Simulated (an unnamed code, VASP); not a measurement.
**Two plane-wave programs on CaF2**

The input POSCAR:

```
CaF2
1.0
    0.0000000000      2.7312500000      2.7312500000
    2.7312500000      0.0000000000      2.7312500000
    2.7312500000      2.7312500000      0.0000000000
Ca F
1 2
Direct
    0.0000000000      0.0000000000      0.0000000000
    0.2225400458      0.2774599542      0.2774599542
    0.7225400458      0.7774599542      0.7774599542
```

Contents of INCAR.step1:

```
SYSTEM = CaF2
ALGO = Normal
EDIFF = 1E-4
ENCUT = 520
GGA = PE
ISMEAR = 0
LASPH = .TRUE.
LCHARG = .FALSE.
LREAL = .FALSE.
LWAVE = .TRUE.
NBANDS = 19
NELM = 100
PREC = Accurate
SIGMA = 0.05
```

INCAR.step2

```
SYSTEM = CaF2
ALGO = Normal
EDIFF = 1E-6
ENCUT = 520
ISIF = 2
ISMEAR = 0
ISTART = 1
LASPH = .TRUE.
LCHARG = .TRUE.
LELF = .TRUE.
LMIXTAU = .TRUE.
LREAL = .FALSE.
LVHAR = .TRUE.
LWAVE = .FALSE.
METAGGA = R2SCAN
NBANDS = 19
NELM = 100
PREC = Accurate
SIGMA = 0.05
```

The input KPOINTS:

```
k-points
0
G
  8 8 8
  0 0 0
```

Input for the unnamed code:

```yaml
crystal:
  lattice:
    - [0.0, 2.73125, 2.73125]
    - [2.73125, 0.0, 2.73125]
    - [2.73125, 2.73125, 0.0]
  atoms:
    - { symbol: Ca, position: [0.0, 0.0, 0.0] }
    - { symbol: F, position: [0.2225400458, 0.2774599542, 0.2774599542] }
    - { symbol: F, position: [0.7225400458, 0.7774599542, 0.7774599542] }
basis:
  ecutwfc: 500
kpoints:
  mp_grid: { grid: [8, 8, 8] }
hamiltonian:
  xc: r2scan
scf:
  occupations: { method: gaussian, width: 0.05 }
output:
  forces: true
  stress: true
  eigenvalues: true
```

Change from the starting cell: all F atoms moved +0.150 Å, as atom 2 along Cartesian [1 0 0].

Alike in both runs: task single point; functional r2SCAN; k mesh 8 × 8 × 8; occupations gaussian, width 0.05 eV; no spin polarisation.

```csv
,VASP,unnamed code
version,VASP 6.6.1,unnamed code
potentials or method,"VASP PAW PBE potentials, release 64 (Ca_sv, F)","scalar-relativistic, plane waves, PAW"
plane-wave cutoff (eV),520,500
valence electrons in the cell,24,24
```

The unnamed code gave:

| Item | Value |
| --- | --- |
| gap on the k mesh at the Fermi level (eV) | 7.91 |
| least direct gap on the mesh (eV) | 8.21 |
| pressure (GPa) | -0.2 |
| largest component of the traceless stress (GPa) | 0.34 |
| rms of the force components (eV/Å) | 0.285 |

Q: What did VASP give for the same quantities?

A: gap on the k mesh at the Fermi level (eV): 7.90; least direct gap on the mesh (eV): 8.20; pressure (GPa): 0.4; largest component of the traceless stress (GPa): 0.41; rms of the force components (eV/Å): 0.318.

Atom by atom the forces differ by 0.033 eV/Å (rms over components).

Caveats: the PAW data sets were made with another functional, which shifts forces and pressure a little (VASP). A k mesh can miss the band edges.
